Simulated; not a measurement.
**TeRh: response to strain**

Aim: deform TeRh (zz strain of -2 %) and compute stress, forces and field gradients with LAPW, PAW and all-electron datasets made for the crystal.

Method: DFT PBEsol, scalar-relativistic.

## 1. The system as given

The structure is hexagonal, space group P6_3/mmc (No. 194). The conventional cell has a = 3.990 Å, b = 3.990 Å, c = 5.660 Å, α = 90.00°, β = 90.00°, γ = 120.00°. Te (site symmetry -6m2) has 6 Rh at 2.70 Å in its first shell of neighbours. Around Rh (site symmetry -3m) lie 6 Te at 2.70 Å and 2 Rh at 2.83 Å.

Coordinates:

```cif
data_structure
_symmetry_space_group_name_H-M 'P 1'
_symmetry_Int_Tables_number 1
_cell_length_a 3.9900
_cell_length_b 3.9900
_cell_length_c 5.6600
_cell_angle_alpha 90.000
_cell_angle_beta 90.000
_cell_angle_gamma 120.000
_cell_volume 78.04
loop_
_atom_site_label
_atom_site_type_symbol
_atom_site_fract_x
_atom_site_fract_y
_atom_site_fract_z
_atom_site_occupancy
Te1 Te 0.33333 0.66667 0.25000 1
Te2 Te 0.66667 0.33333 0.75000 1
Rh1 Rh 0.00000 0.00000 0.00000 1
Rh2 Rh 0.00000 0.00000 0.50000 1
```

Atoms are numbered in the order of the input: Te1, Te2, Rh3, Rh4.

## 2. After the deformation

Space group P6_3/mmc before, P6_3/mmc after.

## 3. All-electron LAPW

input.yaml

```yaml
crystal:
  lattice:
    - [3.9899994106, 0.0, 0.0]
    - [-1.9949997053, 3.4554408507, 0.0]
    - [0.0, 0.0, 5.5468]
  atoms:
    - { symbol: Te, position: [0.3333333333, 0.6666666667, 0.25] }
    - { symbol: Te, position: [0.6666666667, 0.3333333333, 0.75] }
    - { symbol: Rh, position: [0.0, 0.0, 0.0] }
    - { symbol: Rh, position: [0.0, 0.0, 0.5] }
kpoints:
  mp_grid: { grid: [10, 10, 6] }
  band_path:
    path:
      - [0.0, 0.0, 0.0]
      - [0.5, 0.0, 0.0]
      - [0.3333333333, 0.3333333333, 0.0]
      - [0.0, 0.0, 0.0]
      - [0.0, 0.0, 0.5]
      - [0.5, 0.0, 0.5]
      - [0.3333333333, 0.3333333333, 0.5]
      - [0.0, 0.0, 0.5]
      - [0.5, 0.0, 0.5]
    npoints: 5
scf:
  occupations: { method: fermi_dirac, width: 0.05 }
hamiltonian:
  xc: pbesol
  pseudopotentials: { kind: all_electron, lapw: { basis_error: 0.001 } }
output:
  forces: true
  stress: true
  eigenvalues: true
```

The run is started by

```sh
$ dft run input.yaml --threads 1 --pin off --max-ram 4096MiB --backend cpu --events-out ev --progress --plain --runs-dir out
```

Output:

```text
LAPW: plane waves up to 8.526 Å⁻¹, error target 1.0e-3 eV per atom; small_component_spin mean_spin; Rh in spheres of 1.344 Å, 27 of its electrons in bands, Dirac shells []; Te in spheres of 1.345 Å, 24 of its electrons in bands, Dirac shells []
Engine: dft
Pseudopotentials: kind: all_electron
Pseudopotential: Te, LAPW, valence charge 24, Koelling and Harmon's equation, gaussian nucleus
Pseudopotential: Rh, LAPW, valence charge 27, Koelling and Harmon's equation, gaussian nucleus
Functional definition: PBEsol
  exchange = pbesol_x
  correlation = pbesol_c
Crystal: 4 atoms, lattice volume = 76.475 Å³
Basis set: ecut = 276.9459565208062 eV, 795 PW (Γ), exchange–correlation at level 2
Bands: 62, of which v1, the nominal top of the filled ones, is band 51 counted from 1 (50 counted from 0)
Symmetry: 24 space group operations
Space group: P63/mmc (ITA 194), of the structure as read, at distance tolerance 4.2e-5 Å
k-points: 56 of 600
Non-local potential: Te, projectors of the file, none
Non-local potential: Rh, projectors of the file, none
Initial density: superposition of atomic densities (chi_scale 0.1, normalization cell, long waves kept (reshape's long-wave potential 0.00 eV rms))
Initial wavefunctions: plane waves of lowest kinetic energy (no species holds an atomic orbital)
Functional: x = pbesol(κ = 0.804, μ = 0.12345679012345678), c = pbesol(β = 0.046)
iter 1 solved again at ethr=4.19e-4 eV; its pass at ethr=1.00e-1 eV (dr2=4.28e-1 eV) is discarded
SCF iter   1: F=—  HF=-629859.872884 eV  |F-HF|=—  |Δ(HF+E_count)|=         —  Δρ=2.23e-2  dr2=4.28e-1  ethr=4.19e-4  ⟨swp⟩=2.6  Hψ=22749  notcnv=0
preconditioner: auto → LDOS  [metal: Δε(μ)=0.019 eV  Ē_g=10.449 eV  σ=0.050 eV  W_gap=0.09  n_scr=22 (ndim 8)  ℏωp=23.3 eV  f_vac=0.019  D(μ)=1.97/eV (n_scr^D=20)  β→1.0]
iter 2 solved again at ethr=1.46e-5 eV; its pass at ethr=4.19e-4 eV (dr2=1.49e-2 eV) is discarded
SCF iter   2: F=—  HF=-629859.669146 eV  |F-HF|=—  |Δ(HF+E_count)|=   2.04e-1  Δρ=4.54e-3  dr2=1.49e-2  ethr=1.46e-5  ⟨swp⟩=2.0  Hψ=17906  notcnv=0
SCF iter   3: F=—  HF=-629859.540279 eV  |F-HF|=—  |Δ(HF+E_count)|=   1.29e-1  Δρ=1.91e-3  dr2=1.56e-3  ethr=1.46e-5  ⟨swp⟩=3.0  Hψ=11533  notcnv=0
SCF iter   4: F=—  HF=-629859.529836 eV  |F-HF|=—  |Δ(HF+E_count)|=         —  Δρ=4.95e-4  dr2=1.04e-4  ethr=1.53e-6  ⟨swp⟩=2.0  Hψ=10096  notcnv=0
the basis was enlarged: its passes take 758.8 KiB over the memory plan, 1 of 1 planned eigensolver slots
SCF iter   5: F=—  HF=-629859.529546 eV  |F-HF|=—  |Δ(HF+E_count)|=   2.91e-4  Δρ=8.08e-5  dr2=2.74e-6  ethr=1.02e-7  ⟨swp⟩=2.2  Hψ=10110  notcnv=0
SCF iter   6: F=—  HF=-629859.529533 eV  |F-HF|=—  |Δ(HF+E_count)|=   1.23e-5  Δρ=1.45e-5  dr2=9.60e-8  ethr=2.68e-9  ⟨swp⟩=2.4  Hψ=10125  notcnv=0
SCF iter   7: F=-629859.529533 eV  HF=-629859.529533 eV  |F-HF|=5.24e-9  |Δ(HF+E_count)|=   3.07e-8  Δρ=3.72e-6  dr2=6.57e-9  ethr=9.41e-11  ⟨swp⟩=2.3  Hψ=10121  notcnv=0
SCF 1 converged in 7 iterations: F = -629859.529533 eV  dr2 = 6.57e-9
NSCF: frozen V_eff on 41 k-points
SCF converged after 7 iterations
Free energy (F): -629859.529533 eV
Harris-Foulkes:  -629859.529533 eV  (|F-HF|=5.24e-9)
Internal energy: -629859.512534 eV  (E = F + TS)
E sigma→0 (E₀):  -629859.521034 eV
Entropy (-TS):   -0.016999 eV (-4.250 meV/atom)
Fermi energy:    19.578850 eV
--- Per-component energies (eV) ---
  E_band       = -7656.044215
  E_kinetic    = 661401.416154
  E_xc         = -16861.487934
  E_electrostatic = -1274399.440754  (all electrons and nuclei)
  E_smearing   = -0.016999  (= −TS)
  E_closure    = 0.000000  (closes the sum)
  E_atoms      = -629834.922126  (free atoms, spherical and without spin; not in F)
  Σ components = -629859.529533   (vs F -629859.529533, Δ=0.00e0)
  Basis errors (estimates in eV, not in F): energy 3.6e-4 per atom: plane waves 3.1e-4 (1.7e-4 summed), levels above the bands 7.1e-90, relativity 1.8e-8, radial functions 4.5e-5, core shells 3.2e-7; eigenvalues (radial functions only) 1.7e-6; not estimated: angular momenta, meshes, grids; target (lapw.basis_error) 1.0e-3; muffin-tin radii Rh 1.344 Å, Te 1.345 Å
--- Forces (eV/Å), atoms counted from 1 ---
  atom   1  Te     0.00000000    -0.00000000     0.00000000
  atom   2  Te     0.00000000     0.00000000     0.00000000
  atom   3  Rh    -0.00000000    -0.00000000     0.00000000
  atom   4  Rh    -0.00000000    -0.00000000     0.00000000
  max |Σ_I F_I| component: 1.62e-17 eV/Å
--- Stress (GPa, compression-positive) ---
        2.736854       0.000000       0.000000
        0.000000       2.736854       0.000000
        0.000000       0.000000       3.342638
  P = ⅓ Tr σ = 2.9388 GPa (29.388 kbar)
--- Band table (eV; the first three rows and the last of 56) ---
  k-point 0: bands = ["-276.8157", "-276.8157", "-276.8157", "-276.8157", "-276.7830", "-276.7830", "-276.7601", "-276.7601", "-276.7601", "-276.7601", "-140.6343", "-140.6343", "-90.7458", "-90.7456", "-90.7374", "-90.7374", "-90.7373", "-90.7373", "-58.7221", "-58.6953", "-26.8934", "-26.6809", "-26.6809", "-26.6486", "-26.6486", "-26.5891", "-18.1977", "-18.1977", "-18.1868", "-18.1868", "-18.1855", "-18.1847", "-18.1802", "-18.1802", "-18.1774", "-18.1774", "5.3029", "8.1109", "12.3604", "13.8634", "13.8634", "15.1589", "16.1983", "16.1983", "16.8468", "16.8468", "18.3028", "18.3028", "18.5380", "18.5380", "20.1158", "20.6774", "21.9239", "22.7140", "22.7140", "24.3327", "24.9990", "24.9990", "28.4898", "28.5285", "28.5285", "29.3636"]
  k-point 1: bands = ["-276.8157", "-276.8157", "-276.8157", "-276.8157", "-276.7830", "-276.7830", "-276.7601", "-276.7601", "-276.7601", "-276.7601", "-140.6343", "-140.6343", "-90.7458", "-90.7456", "-90.7374", "-90.7374", "-90.7373", "-90.7373", "-58.7203", "-58.6971", "-26.8733", "-26.6787", "-26.6787", "-26.6508", "-26.6508", "-26.6098", "-18.1964", "-18.1964", "-18.1865", "-18.1865", "-18.1854", "-18.1847", "-18.1806", "-18.1806", "-18.1787", "-18.1787", "5.4245", "7.7686", "12.8499", "13.9808", "13.9808", "15.2902", "16.2932", "16.2932", "16.4012", "16.4012", "17.8959", "17.8959", "19.3110", "19.3110", "19.4995", "20.0203", "22.4774", "22.5671", "22.5671", "24.9076", "25.1634", "25.1634", "27.9681", "27.9681", "28.2884", "28.2984"]
  k-point 2: bands = ["-276.8157", "-276.8157", "-276.8157", "-276.8157", "-276.7830", "-276.7830", "-276.7601", "-276.7601", "-276.7601", "-276.7601", "-140.6343", "-140.6343", "-90.7457", "-90.7456", "-90.7374", "-90.7374", "-90.7374", "-90.7374", "-58.7154", "-58.7020", "-26.8183", "-26.6728", "-26.6728", "-26.6662", "-26.6567", "-26.6567", "-18.1928", "-18.1928", "-18.1858", "-18.1858", "-18.1853", "-18.1849", "-18.1819", "-18.1819", "-18.1817", "-18.1817", "5.7813", "7.0594", "13.9575", "14.3273", "14.3273", "15.5087", "15.6110", "15.6110", "16.5652", "16.5652", "17.4480", "17.4480", "18.4467", "18.9682", "20.3618", "20.3618", "22.1118", "22.1118", "23.4166", "25.5320", "25.5979", "25.5979", "26.9699", "27.0343", "27.0343", "27.8613"]
  k-point 55: bands = ["-276.8157", "-276.8157", "-276.8157", "-276.8157", "-276.7830", "-276.7830", "-276.7601", "-276.7601", "-276.7601", "-276.7601", "-140.6343", "-140.6343", "-90.7457", "-90.7457", "-90.7374", "-90.7374", "-90.7374", "-90.7374", "-58.7085", "-58.7085", "-26.7424", "-26.7424", "-26.6699", "-26.6699", "-26.6676", "-26.6676", "-18.1917", "-18.1917", "-18.1886", "-18.1886", "-18.1826", "-18.1826", "-18.1810", "-18.1810", "-18.1782", "-18.1782", "7.3691", "7.3691", "13.1741", "13.1741", "14.2074", "14.2074", "15.2009", "15.2009", "17.0151", "17.0151", "17.2650", "17.2650", "18.0455", "18.0455", "18.5963", "18.5963", "22.5709", "22.5709", "25.1510", "25.1510", "26.1311", "26.1311", "28.1622", "28.1622", "28.4765", "28.4765"]
```

Wall time 99 s (1 thread of Arm Neoverse V1, shared host); peak memory 0.74 GiB.

In short: pressure 2.94 GPa; no gap.

## 4. Frozen-core PAW

input.yaml

```yaml
crystal:
  lattice:
    - [3.9899994106, 0.0, 0.0]
    - [-1.9949997053, 3.4554408507, 0.0]
    - [0.0, 0.0, 5.5468]
  atoms:
    - { symbol: Te, position: [0.3333333333, 0.6666666667, 0.25] }
    - { symbol: Te, position: [0.6666666667, 0.3333333333, 0.75] }
    - { symbol: Rh, position: [0.0, 0.0, 0.0] }
    - { symbol: Rh, position: [0.0, 0.0, 0.5] }
kpoints:
  mp_grid: { grid: [10, 10, 6] }
scf:
  occupations: { method: fermi_dirac, width: 0.05 }
hamiltonian:
  xc: pbesol
  pseudopotentials: { kind: paw }
output:
  forces: true
  stress: true
  eigenvalues: true
  efg: { contact_densities: true }
  write_density: true
  write_potential: true
  elf: true
  volumetric_format: npy
```

The run is started by

```sh
$ dft run input.yaml --threads 1 --pin off --max-ram 4096MiB --backend cpu --events-out ev --progress --plain --runs-dir out
```

Output:

```text
Rh, Te: output.efg is read without spin–orbit coupling, which moves field gradients at and beside such atoms by some per cent and up to a factor of two; PAW files take it under magnetization.noncollinear and magnetization.spin_orbit
[... 1 set-up line as earlier in the session ...]
Pseudopotentials: kind: paw
Pseudopotential: Te, paw, valence charge 16, recommended cutoff 420 eV (normal)
Pseudopotential: Rh, paw, valence charge 17, recommended cutoff 420 eV (normal)
[... 3 set-up lines as earlier in the session ...]
Crystal: 4 atoms, lattice volume = 76.475 Å³
Basis set: ecut = 420 eV, 1519 PW (Γ), exchange–correlation on 54×54×80 points (8 copies of the dense FFT grid, shifted against one another)
Bands: 40, of which v1, the nominal top of the filled ones, is band 33 counted from 1 (32 counted from 0)
[... 2 set-up lines as earlier in the session ...]
k-points: 56 of 600
Non-local potential: Te, projectors of the file, l = 0: 2, l = 1: 2, l = 2: 2, l = 3: 2
Non-local potential: Rh, projectors of the file, l = 0: 3, l = 1: 2, l = 2: 2, l = 3: 1
PAW form: soft (Blöchl's): semilocal exchange-correlation on the pseudo side does not see the compensation charge
PAW frozen core: Te, regenerated for the run's functional, and the local potential with it (the file was generated under x = pbe(κ = 0.804, μ = 0.2195149727645171), c = pbe(β = 0.06672455060314922))
PAW frozen core: Rh, regenerated for the run's functional, and the local potential with it (the file was generated under x = pbe(κ = 0.804, μ = 0.2195149727645171), c = pbe(β = 0.06672455060314922))
PAW one-centre angular grid: Te, 590 points (default); XC on 64 Gauss nodes
PAW one-centre angular grid: Rh, 590 points (default); XC on 64 Gauss nodes
Initial density: superposition of atomic densities (neutral atoms: chi_scale 0, normalization atom), corrected by the library's trained network
Initial wavefunctions: pseudopotential atomic-orbital guess
[... 1 set-up line as earlier in the session ...]
SCF iter   1: F=—  HF=-26481.826398 eV  |F-HF|=—  |Δ(HF+E_count)|=         —  Δρ=8.70e-3  dr2=5.83e-2  ethr=1.77e-3  ⟨swp⟩=6.6  Hψ=8875  notcnv=0  defer=6
preconditioner: auto → LDOS  [metal: Δε(μ)=0.024 eV  Ē_g=8.474 eV  σ=0.050 eV  W_gap=0.12  n_scr=22 (ndim 8)  ℏωp=23.3 eV  f_vac=0.010  D(μ)=1.95/eV (n_scr^D=20)  β→1.0]
SCF iter   2: F=—  HF=-26481.821723 eV  |F-HF|=—  |Δ(HF+E_count)|=   4.67e-3  Δρ=6.17e-3  dr2=2.61e-2  ethr=8.83e-5  ⟨swp⟩=2.0  Hψ=4744  notcnv=0  defer=72
preconditioner: auto → Kerker (q_TF=auto, 2.662 Å⁻¹)  [metal: Δε(μ)=0.019 eV  Ē_g=8.502 eV  σ=0.050 eV  W_gap=0.10  n_scr=22 (ndim 8)  ℏωp=23.3 eV  f_vac=0.008  D(μ)=2.07/eV (n_scr^D=20)  β→0.5]
SCF iter   3: F=—  HF=-26481.814853 eV  |F-HF|=—  |Δ(HF+E_count)|=   6.87e-3  Δρ=9.78e-4  dr2=3.84e-4  ethr=3.96e-5  ⟨swp⟩=3.0  Hψ=4320  notcnv=0  defer=72
SCF iter   4: F=—  HF=-26481.814808 eV  |F-HF|=—  |Δ(HF+E_count)|=   4.45e-5  Δρ=1.44e-4  dr2=1.16e-5  ethr=5.82e-7  ⟨swp⟩=2.0  Hψ=3790  notcnv=0  defer=72
SCF iter   5: F=—  HF=-26481.814811 eV  |F-HF|=—  |Δ(HF+E_count)|=   2.38e-6  Δρ=3.02e-5  dr2=6.21e-7  ethr=1.76e-8  ⟨swp⟩=2.5  Hψ=3633  notcnv=0  defer=72
SCF iter   6: F=-26481.814811 eV  HF=-26481.814811 eV  |F-HF|=3.57e-10  |Δ(HF+E_count)|=   2.50e-9  Δρ=8.59e-6  dr2=4.39e-8  ethr=1.52e-10  ⟨swp⟩=12.0  Hψ=15103  notcnv=0
SCF 1 converged in 6 iterations: F = -26481.814811 eV  dr2 = 4.39e-8
SCF converged after 6 iterations
Free energy (F): -26481.814811 eV
Harris-Foulkes:  -26481.814811 eV  (|F-HF|=3.57e-10)
Internal energy: -26481.797785 eV  (E = F + TS)
E sigma→0 (E₀):  -26481.806298 eV
Entropy (-TS):   -0.017025 eV (-4.256 meV/atom)
Fermi energy:    17.007388 eV
--- Per-component energies (eV) ---
  E_band       = -638.737307
  E_kinetic    = 1522.204676
  E_local      = -5735.206457  (includes V_loc(G=0)·N_el)
  E_nonlocal   = 104.288306
  E_hartree    = 2776.237417
  E_xc         = -691.637129
  E_vxc        = -769.354411  (∫ρ·V_xc dr)
  E_paw        = -16223.233509  (= ΣΔE_a)
  E_vpaw       = -1313.155327  (= ΣTr[D̂ρ^β])
  E_aug_tail   = 0.001394  (compensation charges beyond the density's cutoff)
  E_ewald      = -8235.754513
  E_core_change = 1.302030  (= ΣΔE_core)
  E_smearing   = -0.017025  (= −TS)
  E_closure    = -0.000000  (closes the sum)
  Σ components = -26481.814811   (vs F -26481.814811, Δ=0.00e0)
--- Forces (eV/Å), atoms counted from 1 ---
  atom   1  Te     0.00000000    -0.00000000     0.00000000
  atom   2  Te     0.00000000     0.00000000     0.00000000
  atom   3  Rh     0.00000000     0.00000000     0.00000000
  atom   4  Rh    -0.00000000     0.00000000     0.00000000
  max |Σ_I F_I| component: 2.10e-30 eV/Å
--- Stress (GPa, compression-positive) ---
        2.720443       0.000000       0.000000
       -0.000000       2.720443       0.000000
        0.000000       0.000000       3.337281
  P = ⅓ Tr σ = 2.9261 GPa (29.261 kbar)
--- PAW observables at the nuclei: V_zz in 10²¹ V/m², potentials from the cell's mean, atoms counted from 1 ---
  atom   1  Te V_zz =    +3.688677   η = 0.0000   by run symmetry: allowed
            electrostatic potential = -8655.271362 V   contact ρ = 1466645.872057 e/Å³
  atom   2  Te V_zz =    +3.688677   η = 0.0000   by run symmetry: allowed
            electrostatic potential = -8655.271362 V   contact ρ = 1466645.872057 e/Å³
  atom   3  Rh V_zz =    +0.054227   η = 0.0000   by run symmetry: allowed
            electrostatic potential = -7025.154657 V   contact ρ = 788652.621437 e/Å³
  atom   4  Rh V_zz =    +0.054227   η = 0.0000   by run symmetry: allowed
            electrostatic potential = -7025.154657 V   contact ρ = 788652.621437 e/Å³
--- Band table (eV; the first three rows and the last of 56) ---
  k-point 0: bands = ["-61.2919", "-61.2651", "-29.4696", "-29.2562", "-29.2562", "-29.2239", "-29.2239", "-29.1656", "-20.7741", "-20.7741", "-20.7626", "-20.7625", "-20.7625", "-20.7618", "-20.7558", "-20.7558", "-20.7537", "-20.7537", "2.7277", "5.5395", "9.7875", "11.2925", "11.2925", "12.5876", "13.6270", "13.6270", "14.2764", "14.2764", "15.7311", "15.7311", "15.9692", "15.9692", "17.5459", "18.1045", "19.3549", "20.1400", "20.1400", "21.7582", "22.4302", "22.4302"]
  k-point 1: bands = ["-61.2901", "-61.2669", "-29.4495", "-29.2540", "-29.2540", "-29.2261", "-29.2261", "-29.1863", "-20.7728", "-20.7728", "-20.7625", "-20.7621", "-20.7621", "-20.7618", "-20.7562", "-20.7562", "-20.7550", "-20.7550", "2.8495", "5.1967", "10.2776", "11.4100", "11.4100", "12.7191", "13.7219", "13.7219", "13.8312", "13.8312", "15.3246", "15.3246", "16.7411", "16.7411", "16.9298", "17.4487", "19.9076", "19.9934", "19.9934", "22.3327", "22.5941", "22.5941"]
  k-point 2: bands = ["-61.2852", "-61.2718", "-29.3946", "-29.2481", "-29.2481", "-29.2426", "-29.2320", "-29.2320", "-20.7692", "-20.7692", "-20.7623", "-20.7619", "-20.7615", "-20.7615", "-20.7581", "-20.7581", "-20.7573", "-20.7573", "3.2067", "4.4864", "11.3859", "11.7568", "11.7568", "12.9377", "13.0411", "13.0411", "13.9941", "13.9941", "14.8768", "14.8768", "15.8771", "16.3978", "17.7910", "17.7910", "19.5389", "19.5389", "20.8465", "22.9581", "23.0275", "23.0275"]
  k-point 55: bands = ["-61.2783", "-61.2783", "-29.3188", "-29.3188", "-29.2452", "-29.2452", "-29.2429", "-29.2429", "-20.7682", "-20.7682", "-20.7650", "-20.7650", "-20.7583", "-20.7583", "-20.7567", "-20.7567", "-20.7549", "-20.7549", "4.7968", "4.7968", "10.6025", "10.6025", "11.6359", "11.6359", "12.6304", "12.6304", "14.4441", "14.4441", "14.6939", "14.6939", "15.4747", "15.4747", "16.0248", "16.0248", "19.9970", "19.9970", "22.5798", "22.5798", "23.5580", "23.5580"]
```

Wall time 15 s (1 thread of Arm Neoverse V1, shared host); peak memory 0.48 GiB.

Read from it: pressure 2.93 GPa; no gap; Vzz Te1 3.69 (η = 0.00), Rh3 0.05 (η = 0.00) (10²¹ V/m²).

Density in a lattice plane of the grid's cell (edges 3.99 and 5.55 Å, at 0.000 of the third edge), which holds Rh.

Ten even steps from ' ' (0.15 e/Å³) to '@' (15.16 e/Å³):
```
##**==..                      ..==**
----::                          ::--
..                                  
                                    
                                    
                                    
..                                  
----::                          ::--
##**==..                      ..==**
@@%%++::                      ::++%%
##**==..                      ..==**
----::                          ::--
..                                  
                                    
                                    
                                    
..                                  
----::                          ::--
##**==..                      ..==**
@@%%++::                      ::++%%
```
Columns run along the first of these edges and rows up along the second, over one cell in 18 and 20 even steps from the bottom left corner. Atoms in the plane (fractional): Rh at (0.00, 0.00), Rh at (0.00, 0.50).

ELF in the same plane.

Values, 12 rows by 8 columns:
```
0.73 0.58 0.25 0.30 0.32 0.30 0.25 0.58
0.34 0.24 0.28 0.45 0.45 0.45 0.28 0.24
0.25 0.24 0.35 0.48 0.45 0.48 0.35 0.24
0.34 0.24 0.28 0.45 0.45 0.45 0.28 0.24
0.73 0.58 0.25 0.30 0.32 0.30 0.25 0.58
0.78 0.71 0.29 0.21 0.18 0.21 0.29 0.71
0.73 0.58 0.25 0.30 0.32 0.30 0.25 0.58
0.34 0.24 0.28 0.45 0.45 0.45 0.28 0.24
0.25 0.24 0.35 0.48 0.45 0.48 0.35 0.24
0.34 0.24 0.28 0.45 0.45 0.45 0.28 0.24
0.73 0.58 0.25 0.30 0.32 0.30 0.25 0.58
0.78 0.71 0.29 0.21 0.18 0.21 0.29 0.71
```
Columns run along the first of these edges and rows up along the second, over one cell in 8 and 12 even steps from the bottom left corner. Atoms in the plane (fractional): Rh at (0.00, 0.00), Rh at (0.00, 0.50).

Both are smooth fields of the valence electrons: close to the nuclei they are not physical.

Outside the cores ELF peaks at 0.54 on the Te–Rh line, 1.2 Å from Te.

(Continued in part 2 of 2.)
